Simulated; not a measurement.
# Si (P6/mmm): further runs

The runs below take Si through relaxation of cell and atoms, with PBE+D3(BJ), PBE+D4, PBEsol+D3(BJ), PBEsol+D4.

Program: an electronic-structure code. These are calculated values, not measurements. Logs are shortened: lines on timing, memory, paths and dates and some standing lists are left out, and cuts for length are marked.

### Step 1. The structure

The structure is hexagonal, space group P6/mmm (No. 191). Conventional cell: a = 2.621 Å, b = 2.621 Å, c = 2.466 Å, α = 90.00°, β = 90.00°, γ = 120.00°. Si (site symmetry 6/mmm) has 8 Si at 2.47 to 2.62 Å as nearest neighbours.

This isn't the form of Si at room conditions, which is diamond.

### Step 2. Relaxation of cell and atoms, PBE+D3(BJ)

The input, input.yaml:

```yaml
crystal:
  lattice:
    - [2.6205428149, 0.0, 0.0]
    - [-1.3102714075, 2.2694566494, 0.0]
    - [0.0, 0.0, 2.46635439]
  atoms:
    - { symbol: Si, position: [0.0, 0.0, 0.0] }
hamiltonian:
  xc: pbe
  pseudopotentials: { kind: paw }
  dispersion: d3bj
kpoints:
  mp_grid: { grid: [12, 12, 11] }
scf:
  occupations: { method: fermi_dirac, width: 0.05 }
output:
  forces: true
  stress: true
  eigenvalues: true
  write_density: true
  write_potential: true
  elf: true
  volumetric_format: npy
relax:
  f_tol: 0.01
  max_steps: 40
  cell: { stress_tol: 0.05 }
```

Potentials or basis: built-in PAW.

Started as:

```bash
dft run input.yaml --threads 2 --pin off --max-ram 5632MiB --backend cpu --events-out ev --progress --plain --runs-dir out
```

Output:

```text
Warning: RAYON_NUM_THREADS=2 ignored (pool sized by the plan → 2); use --threads N
Engine: dft, aarch64-unknown-linux-gnu
Pseudopotentials: kind: paw
Pseudopotential: Si, paw, valence charge 4, recommended cutoff 420 eV (normal), Si.paw
Functional definition: PBE
  parameter kappa = 0.804
  parameter beta = 0.06672455060314922
  exchange = pbe_x(kappa = kappa, mu = beta*pi^2/3)
  correlation = pbe_c(beta = beta)
Crystal: 1 atoms, lattice volume = 14.668 Å³
Basis set: ecut = 420 eV, 279 PW (Γ), exchange–correlation on 36×36×36 points (8 copies of the dense FFT grid, shifted against one another)
Bands: 6, of which v1, the nominal top of the filled ones, is band 2 counted from 1 (1 counted from 0)
Symmetry: 24 space group operations
Space group: P6/mmm (ITA 191), of the structure as read, at distance tolerance 2.4e-5 Å
k-points: 114 of 1584
Non-local potential: Si, projectors of the file, l = 0: 2, l = 1: 2, l = 2: 2
PAW form: soft (Blöchl's): semilocal exchange-correlation on the pseudo side does not see the compensation charge
PAW one-centre angular grid: Si, 110 points (default); XC on 64 Gauss nodes
Initial density: superposition of atomic densities (neutral atoms: chi_scale 0, normalization atom), corrected by the library's trained network
Initial wavefunctions: pseudopotential atomic-orbital guess
Functional: x = pbe(κ = 0.804, μ = 0.2195149727645171), c = pbe(β = 0.06672455060314922)
SCF iter   1: F=—  HF=-635.932506 eV  |F-HF|=—  |Δ(HF+E_count)|=         —  Δρ=1.91e-3  dr2=4.59e-4  ethr=1.77e-3  ⟨swp⟩=5.4  Hψ=6453  notcnv=0
preconditioner: auto → none  [metal: Δε(μ)=0.056 eV  Ē_g=13.905 eV  σ=0.050 eV  W_gap=0.26  n_scr=0 (ndim 8)  ℏωp=19.4 eV  f_vac=0.000  D(μ)=0.39/eV (n_scr^D=0)]
SCF iter   2: F=—  HF=-635.932444 eV  |F-HF|=—  |Δ(HF+E_count)|=   6.23e-5  Δρ=6.92e-4  dr2=4.63e-5  ethr=1.15e-5  ⟨swp⟩=1.4  Hψ=1657  notcnv=0
SCF iter   3: F=—  HF=-635.932433 eV  |F-HF|=—  |Δ(HF+E_count)|=   1.03e-5  Δρ=1.28e-4  dr2=1.17e-6  ethr=1.16e-6  ⟨swp⟩=1.6  Hψ=786  notcnv=0
iter 4 did not close the SCF: its close was put off for the readings that it lacked (scf_convergence_deferred on its scf_iter line)
SCF iter   4: F=-635.932434 eV  HF=-635.932434 eV  |F-HF|=1.68e-8  |Δ(HF+E_count)|=   8.77e-7  Δρ=1.54e-5  dr2=3.61e-8  ethr=2.91e-8  ⟨swp⟩=2.0  Hψ=892  notcnv=0
iter 5 did not close the SCF: its close was put off for the readings that it lacked (scf_convergence_deferred on its scf_iter line)
SCF iter   5: F=-635.932434 eV  HF=-635.932434 eV  |F-HF|=1.82e-9  |Δ(HF+E_count)|=   1.23e-8  Δρ=5.13e-6  dr2=3.95e-9  ethr=9.03e-10  ⟨swp⟩=1.1  Hψ=680  notcnv=0
SCF iter   6: F=-635.932434 eV  HF=-635.932434 eV  |F-HF|=3.64e-12  |Δ(HF+E_count)|=   1.62e-9  Δρ=2.55e-7  dr2=9.39e-12  ethr=9.88e-11  ⟨swp⟩=4.6  Hψ=2745  notcnv=0
SCF 1 converged in 6 iterations: F = -635.932434 eV  dr2 = 9.39e-12
relax step   1: F+E_penalty+E_count = -635.93243415 eV  Δ(F+E_penalty+E_count) = +0.000e0 eV  max|allowed force component| = 0.000e0 eV/Å  Δτ_max = 0.0000 Å  P = -1.587 GPa  Ω = 14.668 Å³  (6 SCF iters, accepted)
Crystal: 1 atoms, lattice volume = 14.501 Å³
Initial density: handed on by an earlier stage of this run
Initial wavefunctions: those handed on with the density
iter 1 solved again at ethr=5.52e-6 eV; its pass at ethr=3.10e-3 eV (dr2=2.21e-4 eV) is discarded
SCF iter   1: F=—  HF=-635.935296 eV  |F-HF|=—  |Δ(HF+E_count)|=         —  Δρ=1.13e-3  dr2=2.26e-4  ethr=5.52e-6  ⟨swp⟩=1.2  Hψ=6870  notcnv=0
preconditioner: auto → none  [insulator: Δε(μ)=0.177 eV  Ē_g=14.003 eV  σ=0.050 eV  W_gap=0.64  n_scr=0 (ndim 8)  ℏωp=19.5 eV  f_vac=0.000  D(μ)=0.28/eV (n_scr^D=0)  ε∞_Penn≈2.9]
SCF iter   2: F=—  HF=-635.935207 eV  |F-HF|=—  |Δ(HF+E_count)|=   8.84e-5  Δρ=3.74e-4  dr2=2.35e-5  ethr=5.52e-6  ⟨swp⟩=1.0  Hψ=685  notcnv=0
SCF iter   3: F=—  HF=-635.935180 eV  |F-HF|=—  |Δ(HF+E_count)|=   2.72e-5  Δρ=3.42e-5  dr2=9.70e-8  ethr=2.50e-9  ⟨swp⟩=7.0  Hψ=4885  notcnv=0
SCF iter   4: F=-635.935180 eV  HF=-635.935180 eV  |F-HF|=1.74e-9  |Δ(HF+E_count)|=   1.67e-8  Δρ=4.89e-6  dr2=3.50e-9  ethr=2.43e-9  ⟨swp⟩=5.0  Hψ=2841  notcnv=0
SCF 2 converged in 4 iterations: F = -635.935180 eV  dr2 = 3.50e-9
relax step   2: F+E_penalty+E_count = -635.93517998 eV  Δ(F+E_penalty+E_count) = -2.746e-3 eV  max|allowed force component| = 0.000e0 eV/Å  Δτ_max = 0.0000 Å  P = -0.371 GPa  Ω = 14.501 Å³  energy of the carried Pulay correction = +3.145e-5 eV  (4 SCF iters, dr2 threshold 1.00e-7 eV, accepted)
Crystal: 1 atoms, lattice volume = 14.450 Å³
iter 1 solved again at ethr=7.18e-7 eV; its pass at ethr=3.10e-3 eV (dr2=2.87e-5 eV) is discarded
SCF iter   1: F=—  HF=-635.935384 eV  |F-HF|=—  |Δ(HF+E_count)|=         —  Δρ=4.08e-4  dr2=2.92e-5  ethr=7.18e-7  ⟨swp⟩=1.2  Hψ=6553  notcnv=0
preconditioner: auto → none  [insulator: Δε(μ)=0.216 eV  Ē_g=14.033 eV  σ=0.050 eV  W_gap=0.71  n_scr=0 (ndim 8)  ℏωp=19.5 eV  f_vac=0.000  D(μ)=0.26/eV (n_scr^D=0)  ε∞_Penn≈2.9]
SCF iter   2: F=—  HF=-635.935354 eV  |F-HF|=—  |Δ(HF+E_count)|=   2.97e-5  Δρ=1.35e-4  dr2=3.07e-6  ethr=7.18e-7  ⟨swp⟩=1.0  Hψ=684  notcnv=0
SCF iter   3: F=-635.935353 eV  HF=-635.935353 eV  |F-HF|=3.06e-9  |Δ(HF+E_count)|=   1.28e-6  Δρ=1.13e-5  dr2=1.09e-8  ethr=2.50e-9  ⟨swp⟩=5.7  Hψ=3186  notcnv=0
SCF 3 converged in 3 iterations: F = -635.935353 eV  dr2 = 1.09e-8
relax step   3: F+E_penalty+E_count = -635.93535315 eV  Δ(F+E_penalty+E_count) = -1.732e-4 eV  max|allowed force component| = 0.000e0 eV/Å  Δτ_max = 0.0000 Å  P = +0.019 GPa  Ω = 14.450 Å³  energy of the carried Pulay correction = +4.135e-5 eV  (3 SCF iters, dr2 threshold 1.00e-7 eV, accepted)
Crystal: 1 atoms, lattice volume = 14.453 Å³
iter 1 solved again at ethr=7.74e-9 eV; its pass at ethr=3.10e-3 eV (dr2=3.10e-7 eV) is discarded
SCF iter   1: F=—  HF=-635.935372 eV  |F-HF|=—  |Δ(HF+E_count)|=         —  Δρ=4.29e-5  dr2=3.15e-7  ethr=7.74e-9  ⟨swp⟩=1.1  Hψ=6546  notcnv=0
preconditioner: auto → none  [insulator: Δε(μ)=0.211 eV  Ē_g=14.031 eV  σ=0.050 eV  W_gap=0.70  n_scr=0 (ndim 8)  ℏωp=19.5 eV  f_vac=0.000  D(μ)=0.27/eV (n_scr^D=0)  ε∞_Penn≈2.9]
SCF iter   2: F=—  HF=-635.935354 eV  |F-HF|=—  |Δ(HF+E_count)|=   1.85e-5  Δρ=1.20e-5  dr2=2.44e-8  ethr=7.74e-9  ⟨swp⟩=1.9  Hψ=860  notcnv=0
SCF iter   3: F=-635.935354 eV  HF=-635.935354 eV  |F-HF|=1.01e-11  |Δ(HF+E_count)|=   9.70e-9  Δρ=8.74e-7  dr2=8.39e-11  ethr=2.92e-10  ⟨swp⟩=6.1  Hψ=2183  notcnv=0
SCF 4 converged in 3 iterations: F = -635.935354 eV  dr2 = 8.39e-11
relax step   4: F+E_penalty+E_count = -635.93535394 eV  Δ(F+E_penalty+E_count) = -7.897e-7 eV  max|allowed force component| = 0.000e0 eV/Å  Δτ_max = 0.0000 Å  P = -0.005 GPa  Ω = 14.453 Å³  energy of the carried Pulay correction = +4.068e-5 eV  (3 SCF iters, dr2 threshold 1.17e-8 eV, accepted)
Initial wavefunctions: pseudopotential atomic-orbital guess (no wavefunctions were taken with the density)
iter 1 solved again at ethr=7.54e-8 eV; its pass at ethr=3.10e-3 eV (dr2=3.02e-6 eV) is discarded
SCF iter   1: F=—  HF=-635.935333 eV  |F-HF|=—  |Δ(HF+E_count)|=         —  Δρ=1.20e-5  dr2=2.67e-9  ethr=7.54e-8  ⟨swp⟩=3.1  Hψ=8534  notcnv=0
SCF iter   2: F=—  HF=-635.935315 eV  |F-HF|=—  |Δ(HF+E_count)|=   1.76e-5  Δρ=6.30e-6  dr2=6.18e-10  ethr=6.67e-11  ⟨swp⟩=2.0  Hψ=918  notcnv=0
SCF iter   3: F=—  HF=-635.935315 eV  |F-HF|=—  |Δ(HF+E_count)|=   4.06e-9  Δρ=2.95e-6  dr2=1.22e-10  ethr=1.55e-11  ⟨swp⟩=2.0  Hψ=905  notcnv=0
SCF iter   4: F=-635.935315 eV  HF=-635.935315 eV  |F-HF|=9.09e-13  |Δ(HF+E_count)|=   1.16e-9  Δρ=8.30e-8  dr2=1.00e-12  ethr=1.00e-12  ⟨swp⟩=3.2  Hψ=2423  notcnv=0
SCF 5 converged in 4 iterations: F = -635.935315 eV  dr2 = 1.00e-12
relax step   5: F+E_penalty+E_count = -635.93531531 eV  Δ(F+E_penalty+E_count) = +3.863e-5 eV  max|allowed force component| = 0.000e0 eV/Å  Δτ_max = 0.0000 Å  P = -0.011 GPa  Ω = 14.453 Å³  stress off target by 1.44e-2 GPa  SCF on the basis re-selected at this cell (its energy is not comparable with the rows above)  (4 SCF iters)
basis re-selected at this cell: Δ(F+E_penalty+E_count) = +3.863e-5 eV, ΔP = -0.006 GPa vs the last step (what re-selecting the basis moved, of the pressure what is left beyond the Pulay correction that the steps carried, after the strain that the cell walked since its last selection, with what the two solves' SCF thresholds leave and, on support functions, any second-order correction that the steps lacked; it is no measure of the basis error at this ecutwfc). This SCF's stress stands 1.44e-2 GPa from its target on what of the cell is left free (relax.cell.stress_tol is 5.00e-2 GPa) and its largest allowed force component is 0.00e0 eV/Å (relax.f_tol is 1.00e-2 eV/Å): within both
SCF converged after 4 iterations
Free energy (F): -635.935315 eV
Harris-Foulkes:  -635.935315 eV  (|F-HF|=9.09e-13)
Internal energy: -635.932969 eV  (E = F + TS)
E sigma→0 (E₀):  -635.934142 eV
Entropy (-TS):   -0.002346 eV (-2.346 meV/atom)
Fermi energy:    10.394419 eV
--- Per-component energies (eV) ---
  E_band       = 19.140230
  E_kinetic    = 41.907935
  E_local      = -0.047828  (includes V_loc(G=0)·N_el)
  E_nonlocal   = 25.546248
  E_hartree    = 1.019510
  E_xc         = -56.189410
  E_vxc        = -48.102192  (∫ρ·V_xc dr)
  E_paw        = -512.479796  (= ΣΔE_a)
  E_vpaw       = -2.202960  (= ΣTr[D̂ρ^β])
  E_aug_tail   = 0.000006  (compensation charges beyond the density's cutoff)
  E_ewald      = -135.258270
  E_disp       = -0.431364  (pairwise vdW)
  E_smearing   = -0.002346  (= −TS)
  E_closure    = 0.000000  (closes the sum)
  Σ components = -635.935315   (vs F -635.935315, Δ=0.00e0)
--- Forces (eV/Å), atoms counted from 1 ---
  atom   1  Si     0.00000000     0.00000000     0.00000000
  max |Σ_I F_I| component: 1.03e-33 eV/Å
--- Stress (GPa, compression-positive) ---
       -0.009072       0.000000       0.000000
       -0.000000      -0.009072       0.000000
        0.000000       0.000000      -0.014372
  P = ⅓ Tr σ = -0.0108 GPa (-0.108 kbar)
--- Band table (eV; the first three rows and the last of 114) ---
  k-point 0: bands = ["-3.8334", "17.8215", "18.1563", "21.2330", "21.2330", "22.8988"]
  k-point 1: bands = ["-3.6417", "14.6049", "21.3340", "21.3820", "21.3820", "23.0497"]
  k-point 2: bands = ["-3.0693", "11.3711", "21.8274", "21.8274", "23.4875", "23.4875"]
  k-point 113: bands = ["9.1741", "9.3552", "9.3552", "12.0354", "14.5002", "14.5002"]
--- Relaxed structure (4 steps of the walk, 4 accepted, 1 SCFs on fresh bases) ---
  F+E_penalty+E_count = -635.93531531 eV   max|allowed force component| = 0.000e0 eV/Å   (the final SCF, on the basis selected at the relaxed cell)
  cell:  # Å, volume = 14.4529 Å³
    - [2.596600599586568, 2.8603779574568976e-11, 2.6879627755545363e-19]
    - [-1.2983002998180557, 2.248722082709571, -1.3439813878029305e-19]
    - [2.529807471170996e-19, -2.069958565606723e-33, 2.4752159967958502]
  atoms:
    - { symbol: Si, position: [0.0, 0.0, 0.0] }
```

It took 2.5 s on 2 threads of Arm Neoverse V2, shared host; peak memory 0.27 GiB.

Results:

```
Free energy                            : -635.9353 eV
Relaxed volume                         : 14.45 Å³/atom
Relaxed cell                           : a = 2.597 Å, b = 2.597 Å, c = 2.475 Å, α = 90.00°, β = 90.00°, γ = 120.00°
Space group after relaxing (to 0.05 Å) : P6/mmm (No. 191)
Energy gained by relaxing              : 2.9 meV/atom
Ionic steps                            : 5
Pressure after relaxing                : 0.0 GPa
Band gap on the k mesh                 : none (metal or under the smearing width)
```

The path:
| step | energy change (eV) | largest force (eV/Å) | volume (Å³) |
| --- | --- | --- | --- |
| 1 | 0.0000 | 0.0000 | 14.67 |
| 2 | -0.0027 | 0.0000 | 14.50 |
| 3 | -0.0029 | 0.0000 | 14.45 |
| 4 | -0.0029 | 0.0000 | 14.45 |
| 5 | -0.0029 | 0.0000 | 14.45 |

Final structure:
```
CELL_PARAMETERS angstrom
2.59660 0.00000 0.00000
-1.29830 2.24872 0.00000
0.00000 0.00000 2.47522
ATOMIC_POSITIONS crystal
Si 0.00000 0.00000 0.00000
```

Levels at points of the mesh, in eV from the Fermi level:
| k point | band 1 | band 2 | band 3 | band 4 | band 5 | band 6 |
| --- | --- | --- | --- | --- | --- | --- |
| (0.00, 0.00, 0.00) | -14.23 | 7.43 | 7.76 | 10.84 | 10.84 | 12.50 |
| (0.00, -0.50, 0.00) | -7.53 | -6.85 | 5.44 | 6.68 | 12.83 | 14.93 |

Caveat: the plane-wave basis is chosen anew once the cell has moved, so the energies of steps on either side of that aren't comparable; pairwise dispersion overbinds metals, which lowers pressure and volume.

(Continued in part 2 of 2.)
